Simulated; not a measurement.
## FeSe: frozen-core PAW against all-electron methods

```yaml
crystal:
  lattice:
    - [3.77354, 0.00000, 0.00000]
    - [0.00000, 3.77354, 0.00000]
    - [0.00000, 0.00000, 5.52226]
  atoms:
    - { symbol: Fe, position: [0.00000, 0.00000, 0.00000] }
    - { symbol: Fe, position: [0.50000, 0.50000, 0.00000] }
    - { symbol: Se, position: [0.00000, 0.50000, 0.26526] }
    - { symbol: Se, position: [0.50000, 0.00000, 0.73474] }
```

Atom numbers follow the list: Fe1, Fe2, Se3, Se4.

The geometry is COD entry 4002152, unchecked; take it as a test cell.

Other magnetic orders may lie lower; this is the state that the run reached.

Methods: DFT, PBE, PAW with the program's default frozen-core files, scalar-relativistic; DFT, PBE, all-electron PAW with datasets made for the crystal, scalar-relativistic; DFT, PBE, all-electron LAPW, scalar-relativistic.

For PAW: a Γ-centred 9×9×6 k mesh, Fermi–Dirac smearing of 0.08 eV, cutoff 420 eV, spin-polarised from start moments Fe1 3, Fe2 3 μB. The crystal-made all-electron datasets (AE datasets) take a cutoff of 380 eV at this cell. LAPW targets a basis error of 0.5 meV/atom. The runs share mesh, smearing and spin set-up. Plane-wave (PAW) pressures include the program's estimate of the Pulay term.

Stress and pressure are positive in compression.

```
     method  moment of the cell (μB)    site moments (μB)  symmetry operations kept  pressure (GPa)
        PAW                     0.00   Fe1 2.00, Se3 0.00                         8           -2.06
AE datasets                     0.00   Fe1 2.01, Se3 0.00                         8           -1.98
       LAPW                     0.66  Fe1 0.37, Se3 -0.03                        16           -8.56
```

**Question.** Can the differences be read as the error of the PAW files?

**Answer.** No. The runs ended on different magnetic or orbital states, as the moments or the symmetry kept show (PAW and the AE datasets do share one, and can be compared with each other), so the differences mix the choice of state with the method.

Run times: 3 timed runs behind this (inputs of 4 atoms) took 5.6 to 9.7 min of wall time each, on one thread (processor not recorded). The program was a development build.
